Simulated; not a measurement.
## AlGaN2: what symmetry allows forces and stress to be

```xyz
4
Lattice="2.9744 0.0000 0.0000 -1.4872 2.8709 0.0966 0.0000 0.1808 5.0067" Properties=species:S:1:pos:R:3 pbc="T T T"
Al    0.0000    0.1663    5.0355
Ga    1.4872    1.0621    2.4293
N     1.4872    0.9978    0.6469
N     0.0000    0.0921    3.1496
```

Theory: DFT PBE, scalar-relativistic, plane waves, PAW.

Cutoff 420 eV; k points 12×12×6 on the computed 4-atom cell (Γ-centred); Gaussian smearing, width 0.02 eV; no spin polarisation.

This distorted cell has space group Cm, with 2 operations.

Q: Without a calculation: in which directions can each atom feel a force?

A: A force must be left unchanged by every operation that keeps its atom in place, so it lies in the space that those operations leave fixed. Atoms that the group maps onto each other feel forces of one size.
```csv
atom,site symmetry,operations at the site,equivalent to atom,allowed force (Cartesian)
Al1,m,2,1,"in the plane normal to (1.00, 0.00, 0.00)"
Ga2,m,2,2,"in the plane normal to (1.00, 0.00, 0.00)"
N3,m,2,3,"in the plane normal to (1.00, 0.00, 0.00)"
N4,m,2,4,"in the plane normal to (1.00, 0.00, 0.00)"
```

That leaves 8 independent force components of 12, tied by 2 conditions that the forces sum to zero, so 6 remain. A relaxation in this cell that keeps the symmetry moves the atoms in these directions alone.

Q: And the stress tensor?

A: It must be invariant under the point group, which leaves 4 independent components: xz, xy vanish.

Q: Do the computed values obey this?

A: Yes. Forces (eV/Å):
```
Al1  0.000  0.053 -0.935
Ga2  0.000  0.567  3.743
N3   0.000  0.027 -2.803
N4   0.000 -0.647 -0.005
```

Stress (GPa, compression positive, xx yy zz yz xz xy): 21.50 -9.92 25.14 -8.32 0.00 0.00. The program imposes the same operations on density, forces and stress, so this confirms the analysis and is no independent test of the calculation.

Time and hardware: the PBE single point behind this (4 atoms in its input) took 21 s of wall time on one thread (processor not recorded). Launch command: `dft run input.yaml --threads 1 --pin off --max-ram 1331MiB --backend cpu --events-out ev --progress --plain --runs-dir out`. The program was a development build.
